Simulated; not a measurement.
**Convergence notes, G0W0 on CaC₂ (Immm)**

CaC₂ (Immm) from a database of computed structures, relaxed with r2SCAN; one-shot G0W0 without spin-orbit coupling. No spin polarisation and no zero-point or thermal motion.

```yaml
crystal:
  lattice:
    - [-1.88934, 2.43537, 2.66495]
    - [1.88934, -2.43537, 2.66495]
    - [1.88934, 2.43537, -2.66495]
  atoms:
    - { symbol: Ca, position: [0.00000, 0.00000, 0.00000] }
    - { symbol: C, position: [0.37182, 0.50000, 0.87182] }
    - { symbol: C, position: [0.62818, 0.50000, 0.12818] }
```

Gaps are read over the mesh points alone. G0W0 here is at a finite number of bands, screening cutoff and k mesh, not at the basis limit.

| start | potentials | frequency model | mesh | empty bands | screening cutoff (eV) | Kohn-Sham gap (eV) | G0W0 gap (eV) | rough cost |
| --- | --- | --- | --- | --- | --- | --- | --- | --- |
| r2SCAN | PAW | contour deformation | 4×4×4 | 79 | 80 | 2.76 | 4.67 | 25 core-seconds |
| r2SCAN | PAW | contour deformation | 4×4×4 | 184 | 140 | 2.76 | 4.80 | 80 core-seconds |
| r2SCAN | PAW | contour deformation | 4×4×4 | 338 | 210 | 2.76 | 4.88 | 5 core-minutes |
| HSE06 | PAW | contour deformation | 4×4×4 | 184 | 140 | 3.78 | 5.19 | 3 core-minutes |
| LDA | PAW | contour deformation | 4×4×4 | 184 | 140 | 2.25 | 4.42 | 90 core-seconds |
| PBE | PAW | contour deformation | 4×4×4 | 184 | 140 | 2.39 | 4.50 | 80 core-seconds |
| r2SCAN | PAW | Godby-Needs pole | 4×4×4 | 184 | 140 | 2.76 | 4.81 | 110 core-seconds |
| r2SCAN | PAW | contour deformation | 6×6×6 | 79 | 80 | 2.81 | 4.73 | 4 core-minutes |
| r2SCAN | norm-conserving | contour deformation | 4×4×4 | 184 | 140 | 2.79 | 4.77 | 3 core-minutes |

The quasiparticle gap on this mesh is 4.88 eV (k = (1/4, -1/4, 1/4) to Γ), against 2.76 eV from r2SCAN: +2.12 eV. Renormalisation factors Z lie between 0.76 and 0.82.

Raising bands and cutoff together moves the gap by +0.13 eV (80 to 140 eV), then +0.08 eV (140 to 210 eV); the last step is still large, so the basis limit isn't reached. Starting from HSE06 (3.78 eV against r2SCAN's 2.76 eV) gives 5.19 eV, +0.39 eV from G0W0@r2SCAN at the same screening cutoff. Starting from LDA (2.25 eV against r2SCAN's 2.76 eV) gives 4.42 eV, -0.38 eV from G0W0@r2SCAN at the same screening cutoff. Starting from PBE (2.39 eV against r2SCAN's 2.76 eV) gives 4.50 eV, -0.30 eV from G0W0@r2SCAN at the same screening cutoff. The Godby-Needs plasmon pole differs from contour deformation by +0.01 eV. A 6×6×6 mesh in place of 4×4×4 changes the opening over r2SCAN by +0.01 eV (the gap on the mesh by +0.06 eV, the r2SCAN gap by +0.05 eV). Norm-conserving potentials (wave cutoff 1260 eV against 500 eV) shift the quasiparticle gap by -0.03 eV and the r2SCAN gap by +0.03 eV. r2SCAN runs take a wave cutoff of 500 eV.

Coordinates of k points refer to the reciprocal vectors of the primitive cell of the runs.

Hardware for the timed runs behind this: 2 threads of AMD EPYC 7B13 (Zen 3). The hosts were shared with other jobs. The program was a development build.
